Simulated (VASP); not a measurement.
# SiO2 (Quartz) (P3_121) in VASP: further runs

The runs below take SiO2 (Quartz) through relaxation of cell and atoms, with r2SCAN, PBEsol.

All numbers are computed with VASP 6.6.1; they aren't measurements. Logs are shortened: lines on timing, memory, paths and dates and some standing lists are left out, and cuts for length are marked.

## (1) Starting point

The structure is trigonal, space group P3_121 (No. 152). Conventional cell: a = 4.916 Å, b = 4.916 Å, c = 5.409 Å, α = 90.00°, β = 90.00°, γ = 120.00°. Si (site symmetry 2) is surrounded by 4 O at 1.61 Å. O (site symmetry 1) is surrounded by 2 Si at 1.61 Å.

## (2) Relaxation of cell and atoms, r2SCAN

INCAR reads:

```
PREC     = Accurate       # precision mode
ENCUT    = 600            # plane-wave cutoff, eV
EDIFF    = 1E-6           # SCF threshold, eV
ISMEAR   = 0              # smearing method
SIGMA    = 0.03           # smearing width, eV
LREAL    = False          # projectors in reciprocal space
LASPH    = True           # aspherical terms in the spheres
NELM     = 80             # most SCF steps
ALGO     = Normal         # electronic algorithm
ISIF     = 3              # what is computed and relaxed
LWAVE    = False          # write WAVECAR
LCHARG   = False          # write CHGCAR
METAGGA  = R2SCAN         # meta-GGA
LMIXTAU  = True         
IBRION   = 2              # ionic algorithm
NSW      = 90             # ionic steps
EDIFFG   = -0.01          # ionic threshold
KPAR     = 4
```

KPOINTS reads:

```
Automatic mesh
0
Gamma
  6 6 5
```

POSCAR reads:

```
SiO2
1.0
    4.9158000000      0.0000000000      0.0000000000
   -2.4579000000      4.2572076799      0.0000000000
    0.0000000000      0.0000000000      5.4091000000
Si O
3 6
Direct
    0.5303000000      0.0000000000      0.3333333333
    0.0000000000      0.5303000000      0.6666666667
    0.4697000000      0.4697000000      0.0000000000
    0.1462000000      0.4142000000      0.8810000000
    0.5858000000      0.7320000000      0.2143333333
    0.2680000000      0.8538000000      0.5476666667
    0.4142000000      0.1462000000      0.1190000000
    0.7320000000      0.5858000000      0.7856666667
    0.8538000000      0.2680000000      0.4523333333
```

Potentials or basis: VASP PAW PBE potentials, release 64 (Si, O).

Launch:

```console
cat potpaw_PBE.64/Si/POTCAR potpaw_PBE.64/O/POTCAR > POTCAR
mpirun -np 4 vasp_std > vasp.out
```

OUTCAR:

```text
PREC = Accurate
   ENCUT = 600
   EDIFF = 1E-6
   ISMEAR = 0
   LREAL = False
   LASPH = True
   NELM = 80
   ISIF = 3
   METAGGA = R2SCAN
   IBRION = 2
   NSW = 90
   EDIFFG = -0.01

 ion  position               nearest neighbor table
   1  0.530  0.000  0.333-   5 1.61   9 1.61   7 1.61   6 1.61   3 3.06   3 3.06   2 3.06   2 3.06

   2  0.000  0.530  0.667-   6 1.61   8 1.61   4 1.61   9 1.61   3 3.06   3 3.06   1 3.06   1 3.06

   3  0.470  0.470  0.000-   7 1.61   4 1.61   5 1.61   8 1.61   1 3.06   1 3.06   2 3.06   2 3.06

   4  0.146  0.414  0.881-   3 1.61   2 1.61
   5  0.586  0.732  0.214-   1 1.61   3 1.61
   6  0.268  0.854  0.548-   2 1.61   1 1.61
   7  0.414  0.146  0.119-   3 1.61   1 1.61
   8  0.732  0.586  0.786-   2 1.61   3 1.61
   9  0.854  0.268  0.452-   1 1.61   2 1.61

  LATTYP: Found a hexagonal cell.
 ALAT       =     4.9158000000
 C/A-ratio  =     1.1003498922

  Lattice vectors:

 A1 = (   4.9158000000,   0.0000000000,   0.0000000000)
 A2 = (  -2.4579000000,   4.2572076799,   0.0000000000)
 A3 = (   0.0000000000,   0.0000000000,   5.4091000000)

Analysis of symmetry for initial positions (statically):
=====================================================================
 Subroutine PRICEL returns:
 Original cell was already a primitive cell.

 Routine SETGRP: Setting up the symmetry group for a
 hexagonal supercell.

 Subroutine GETGRP returns: Found  6 space group operations
 (whereof  2 operations were pure point group operations)
 out of a pool of 24 trial point group operations.

The static configuration has the point symmetry C_2 .
 The point group associated with its full space group is D_3 .

Analysis of symmetry for dynamics (positions and initial velocities):
=====================================================================
 Subroutine PRICEL returns:
 Original cell was already a primitive cell.

 Routine SETGRP: Setting up the symmetry group for a
 hexagonal supercell.

 Subroutine GETGRP returns: Found  6 space group operations
 (whereof  2 operations were pure point group operations)
 out of a pool of 24 trial point group operations.

The dynamic configuration has the point symmetry C_2 .
 The point group associated with its full space group is D_3 .

 Subroutine INISYM returns: Found  6 space group operations
 (whereof  2 operations are pure point group operations),
 and found     1 'primitive' translations

----------------------------------------------------------------------------------------

                                     Primitive cell

  volume of cell :     113.1994

  direct lattice vectors                    reciprocal lattice vectors
     4.915800000  0.000000000  0.000000000     0.203425689  0.117447876  0.000000000
    -2.457900000  4.257207680  0.000000000     0.000000000  0.234895752  0.000000000
     0.000000000  0.000000000  5.409100000     0.000000000  0.000000000  0.184873639

  length of vectors
     4.915800000  4.915800000  5.409100000     0.234895752  0.234895752  0.184873639

  position of ions in fractional coordinates (direct lattice)
     0.530300000  0.000000000  0.333333333
     1.000000000  0.530300000  0.666666667
     0.469700000  0.469700000  0.000000000
     0.146200000  0.414200000  0.881000000
     0.585800000  0.732000000  0.214333333
     0.268000000  0.853800000  0.547666667
     0.414200000  0.146200000  0.119000000
     0.732000000  0.585800000  0.785666667
     0.853800000  0.268000000  0.452333333

  ion indices of the primitive-cell ions
   primitive index   ion index
                 1           1
                 2           2
                 3           3
                 4           4
                 5           5
                 6           6
                 7           7
                 8           8
                 9           9

----------------------------------------------------------------------------------------

 KPOINTS: Automatic mesh

Automatic generation of k-mesh.
 Grid dimensions read from file:
 generate k-points for:    6    6    5

 Generating k-lattice:

  Cartesian coordinates                     Fractional coordinates (reciprocal lattice)
     0.033904281  0.019574646  0.000000000     0.166666667  0.000000000  0.000000000
     0.000000000  0.039149292  0.000000000     0.000000000  0.166666667  0.000000000
     0.000000000  0.000000000  0.036974728     0.000000000  0.000000000  0.200000000

  Length of vectors
     0.039149292  0.039149292  0.036974728

  Shift w.r.t. Gamma in fractional coordinates (k-lattice)
     0.000000000  0.000000000  0.000000000

 Subroutine IBZKPT returns following result:
 ===========================================

 Found     27 irreducible k-points:

 Following reciprocal coordinates:
            Coordinates               Weight
  0.000000  0.000000  0.000000      1.000000
  0.166667  0.000000  0.000000      6.000000
  0.333333  0.000000  0.000000      6.000000
  0.500000  0.000000  0.000000      3.000000
  0.166667  0.166667  0.000000      6.000000
  0.333333  0.166667  0.000000     12.000000
[... 16 lines left out ...]
  0.500000  0.000000  0.400000      6.000000
  0.166667  0.166667  0.400000     12.000000
 [... further k-points ...]
   k-points           NKPTS =     27   k-points in BZ     NKDIM =     27   number of bands    NBANDS=     29
   number of dos      NEDOS =    301   number of ions     NIONS =      9
   total plane-waves  NPLWV =  76800
   dimension x,y,z NGX =    40 NGY =   40 NGZ =   48
   dimension x,y,z NGXF=    80 NGYF=   80 NGZF=   96
   ions per type =               3   6
   NGX,Y,Z   is equivalent  to a cutoff of  13.53, 13.53, 14.75 a.u.
   NGXF,Y,Z  is equivalent  to a cutoff of  27.05, 27.05, 29.51 a.u.
 SYSTEM =  unknown system
   PREC   = accura    normal or accurate (medium, high low for compatibility)
   ISTART =      0    job   : 0-new  1-cont  2-samecut
   ICHARG =      2    charge: 1-file 2-atom 10-const
   ISPIN  =      1    spin polarized calculation?
   LNONCOLLINEAR =      F non collinear calculations
   LSORBIT =      F    spin-orbit coupling
   LASPH  =      T    aspherical Exc in radial PAW
   ENCUT  =  600.0 eV  44.10 Ry    6.64 a.u.   9.82  9.82 10.80*2*pi/ulx,y,z
   NELM   =     80;   NELMIN=  2; NELMDL= -5     # of ELM steps
   EDIFF  = 0.1E-05   stopping-criterion for ELM
   LREAL  =      F    real-space projection
   EDIFFG = -.1E-01   stopping-criterion for IOM
   NSW    =     90    number of steps for IOM
   IBRION =      2    ionic relax: 0-MD 1-quasi-New 2-CG
   NFREE  =      1    steps in history (QN), initial steepest desc. (CG)
   ISIF   =      3    stress and relaxation
   ISYM   =      2    0-nonsym 1-usesym 2-fastsym
   POTIM  = 0.5000    time-step for ionic-motion
   TEBEG  =    0.0;   TEEND  =   0.0 temperature during run
   PSTRESS=    0.0 pullay stress
   NELECT =      48.0000    total number of electrons
   NUPDOWN=      -1.0000    fix difference up-down
   EMIN   =  10.00;   EMAX   =-10.00  energy-range for DOS
   EFERMI =   0.00;   METHOD = LEGACY
   ISMEAR =     0;   SIGMA  =   0.03  broadening in eV -4-tet -1-fermi 0-gaus
   EFERMI_NEDOS =   21; number of points for ismear=-14 and -15
   IALGO  =     38    algorithm
   IMIX   =      4    mixing-type and parameters
     AMIX     =   0.40;   BMIX     =  1.00
     AMIX_MAG =   1.60;   BMIX_MAG =  1.00
  volume/ion in A,a.u.               =      12.58        84.88
  Fermi-wavevector in a.u.,A,eV,Ry     =   1.229912  2.324196 20.581295  1.512683
  Thomas-Fermi vector in A             =   2.364781
   LORBIT       =      0    0 simple, 1 ext, 2 COOP (PROOUT), +10 PAW based schemes
   METAGGA = R2SCAN    functional components
   LHFCALC =     F    Hartree Fock is set to
   AEXX    =    0.0000 exact exchange contribution
   IVDW    =     0    specifies the selected vdW correction
   LEPSILON=     F    determine dielectric tensor
   LRPA    =     F    only Hartree local field effects (RPA)
 conjugate gradient relaxation of ions
 non-spin polarized calculation
 Gauss-broadening in eV      SIGMA  =   0.03
  energy-cutoff  :      600.00
  volume of cell :      113.20
 maximum number of plane-waves:      3799
 NGX is ok and might be reduce to    40
   NGX = 19   NGY = 19   NGZ = 21

--------------------------------------- Ionic step        1  -------------------------------------------

 number of electron      48.0000008 magnetization

 Free energy of the ion-electron system (eV)
  ---------------------------------------------------
  ext. energy  EPLUGINS =         0.00000000
  ---------------------------------------------------
  free energy    TOTEN  =       -89.45092073 eV

  energy without entropy =      -89.45092073  energy(sigma->0) =      -89.45092073

------------------------ aborting loop because EDIFF is reached ----------------------------------------

  FORCE on cell =-STRESS in cart. coord.  units (eV):
  Direction    XX          YY          ZZ          XY          YZ          ZX
  --------------------------------------------------------------------------------------
  -------------------------------------------------------------------------------------
  Total        1.1141197      1.1141197      1.1441428     -0.0000000      0.0000000      0.0000000
  in kB       15.7687908     15.7687908     16.1937257     -0.0000000      0.0000000      0.0000000
  external PRESSURE =      15.9104357 kB  Pullay stress =       0.0000000 kB
[... 110 lines left out ...]
  FREE ENERGIE OF THE ION-ELECTRON SYSTEM (eV)
  ---------------------------------------------------
  free  energy   TOTEN  =       -89.4556806952 eV

  energy  without entropy=      -89.4556806952  energy(sigma->0) =      -89.45568070

[... ionic steps 4 to 8 ...]

--------------------------------------- Ionic step        9  -------------------------------------------

 number of electron      48.0000008 magnetization

------------------------ aborting loop because EDIFF is reached ----------------------------------------
[... 81 lines left out ...]
--------------------------------------- Ionic step       11  -------------------------------------------

 number of electron      48.0000007 magnetization

 Free energy of the ion-electron system (eV)
  ---------------------------------------------------
  ext. energy  EPLUGINS =         0.00000000
  ---------------------------------------------------
  free energy    TOTEN  =       -89.45594860 eV

  energy without entropy =      -89.45594860  energy(sigma->0) =      -89.45594860

 E-fermi :   0.7429     XC(G=0):  -9.6895

 val. band max:        0.5890768436   @ k =   0.3333   0.3333   0.0000
 cond. band min:       7.1863556630   @ k =   0.0000   0.0000   0.0000
 fundamental gap:      6.5972788194
 Fermi energy:         0.7428559218

 k-point     1 :       0.0000    0.0000    0.0000
  band No.  band energies     occupation
      1     -19.7981      2.00000
      2     -18.2979      2.00000
      3     -18.2979      2.00000
      4     -17.6758      2.00000
      5     -17.6468      2.00000
      6     -17.6468      2.00000
[... 757 lines left out ...]
     28      11.2188      0.00000
     29      11.5724      0.00000

 [... further k-points ...]
[... 5 lines left out ...]
  --------------------------------------------------------------------------------------
  -------------------------------------------------------------------------------------
  Total       -0.0166386     -0.0166386     -0.0175657      0.0000000      0.0000000      0.0000000
  in kB       -0.2342787     -0.2342787     -0.2473324      0.0000000      0.0000000      0.0000000
  external PRESSURE =      -0.2386299 kB  Pullay stress =       0.0000000 kB
[... 24 lines left out ...]
  FREE ENERGIE OF THE ION-ELECTRON SYSTEM (eV)
  ---------------------------------------------------
  free  energy   TOTEN  =       -89.4559486002 eV

  energy  without entropy=      -89.4559486002  energy(sigma->0) =      -89.45594860

 reached required accuracy - stopping structural energy minimisation
```

It took 14 min on 4 MPI ranks of Intel Xeon Platinum 8488C (Sapphire Rapids), shared host; peak memory 0.33 GiB.

Results:

```yaml
Free_energy: -89.4559 eV
Relaxed_volume: 12.64 Å³/atom
Relaxed_cell: a = 4.923 Å, b = 4.923 Å, c = 5.421 Å, α = 90.00°, β = 90.00°, γ = 120.00°
Space_group_after_relaxing_to_0.05_Å: P3_121 (No. 152)
Energy_gained_by_relaxing: 0.6 meV/atom
Ionic_steps: 11
Pressure_after_relaxing: 0.0 GPa
Largest_force_after_relaxing: 0.010 eV/Å
Band_gap_on_the_k_mesh: 6.60 eV, indirect (least direct gap 6.91 eV)
```

Forces in eV/Å, atoms in the order of the input:
```
Si  -0.001  0.000  0.000
Si   0.001 -0.001  0.000
Si   0.001  0.001  0.000
O   -0.007  0.005  0.005
O    0.000 -0.008  0.005
O    0.008  0.004  0.005
O    0.008 -0.004 -0.005
O   -0.007 -0.005 -0.005
O    0.000  0.008 -0.005
```

Step by step:
```tsv
step	energy change (eV)	largest force (eV/Å)	pressure (GPa)	volume (Å³)
1	0.0000	0.1156	1.59	113.20
2	0.0066	0.1488	-2.50	115.26
3	-0.0048	0.0128	-0.05	114.01
4	-0.0048	0.0148	-0.02	113.99
5	-0.0048	0.0124	-0.02	113.96
6	-0.0049	0.0220	0.00	113.87
7	-0.0049	0.0153	0.00	113.85
8	-0.0049	0.0124	-0.01	113.84
9	-0.0049	0.0109	-0.01	113.83
10	-0.0050	0.0118	-0.01	113.82
11	-0.0050	0.0099	-0.02	113.79
```

Final structure:
```cif
data_structure
_symmetry_space_group_name_H-M 'P 1'
_symmetry_Int_Tables_number 1
_cell_length_a 4.9230
_cell_length_b 4.9230
_cell_length_c 5.4213
_cell_angle_alpha 90.000
_cell_angle_beta 90.000
_cell_angle_gamma 120.000
_cell_volume 113.79
loop_
_atom_site_label
_atom_site_type_symbol
_atom_site_fract_x
_atom_site_fract_y
_atom_site_fract_z
_atom_site_occupancy
Si1 Si 0.53088 0.00000 0.33333 1
Si2 Si 0.00000 0.53088 0.66667 1
Si3 Si 0.46912 0.46912 0.00000 1
O1 O 0.14493 0.41329 0.88137 1
O2 O 0.58671 0.73164 0.21471 1
O3 O 0.26836 0.85507 0.54804 1
O4 O 0.41329 0.14493 0.11863 1
O5 O 0.73164 0.58671 0.78529 1
O6 O 0.85507 0.26836 0.45196 1
```

Levels at points of the mesh, in eV from the valence-band top:
```csv
k point,band 20,band 21,band 22,band 23,band 24,band 25,band 26,band 27,band 28,band 29
"(0.00, 0.00, 0.00)",-1.02,-1.02,-0.70,-0.31,-0.31,6.60,10.07,10.07,10.58,10.58
"(0.50, 0.00, 0.00)",-1.12,-1.04,-0.79,-0.27,-0.04,8.96,9.70,10.49,10.53,11.30
```

Caveat: the PAW data sets were made with another functional, which shifts forces and pressure a little; an odd mesh through Γ misses points on the zone boundary, where band edges often lie. r2SCAN opens gaps a little over a GGA but as a rule still falls short of measured ones.

(Part 1 of 2 ends here.)
